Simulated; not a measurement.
**Exact exchange in HgO: computed gaps and pressures at one geometry**

```yaml
crystal:
  lattice:
    - [3.62481, 0.00000, 0.00000]
    - [-1.81240, 3.13918, 0.00000]
    - [0.00000, 0.00000, 8.78755]
  atoms:
    - { symbol: Hg, position: [0.23899, 0.23899, 0.50000] }
    - { symbol: Hg, position: [0.00000, 0.76101, 0.16667] }
    - { symbol: Hg, position: [0.76101, 0.00000, 0.83333] }
    - { symbol: O, position: [0.54368, 0.54368, 0.00000] }
    - { symbol: O, position: [0.00000, 0.45632, 0.66667] }
    - { symbol: O, position: [0.45632, 0.00000, 0.33333] }
```

All runs: unnamed code, plane waves and PAW, scalar-relativistic (no spin–orbit coupling), 4×4×2 k-mesh, Gaussian smearing of 0.05 eV, no spin polarisation. Semilocal reference PBE: gap 1.37 eV, pressure 3.2 GPa. The hybrids carry no U.

**Question.** Order these functionals by the gap that they give, smallest first.
A. PBE0-type hybrid with an exact-exchange fraction taken as 1/ε∞
B. Hartree-Fock
C. HSE06-type hybrid with a screening parameter of 0.4 Å⁻¹

**Answer.** C (2.09 eV), A (2.54 eV), B (9.73 eV).

**Question.** What are the full results?

**Answer.** 
```
                                                    functional      gap  pressure (GPa)  cutoff (eV)  core-seconds
       HSE06-type hybrid with a screening parameter of 0.4 Å⁻¹  2.09 eV            -0.4          420            32
PBE0-type hybrid with an exact-exchange fraction taken as 1/ε∞  2.54 eV             0.3          420           150
                                                  Hartree-Fock  9.73 eV             1.7          420            46
```

In the PBE0 form, going from an exact-exchange fraction of 0.00 to 0.17 opens the gap by 1.18 eV, or 0.71 eV for each tenth. The dielectric-dependent PBE0 form takes the fraction 0.166 = 1/ε∞, that is ε∞ = 6.0. On shared hosts the hybrid runs at the reference's cutoff took roughly 15 to 72 times the core time of the semilocal one on the same mesh, with some more bands.

Caveats: core times come from shared hosts and scatter; functionals with much or all of the long-range exchange (Hartree–Fock, LC-wPBE, CAM-B3LYP) overshoot the gaps of most solids, bar the widest; gaps are read on a coarse mesh; stress loosely converged; the structure was taken from the Materials Project database, whose cells are computed, and wasn't matched to a measured crystal.

Hardware for the timed runs behind this: 4 threads of Intel Xeon 6975P-C (Granite Rapids). The machines were shared with other jobs. The program was a development build.
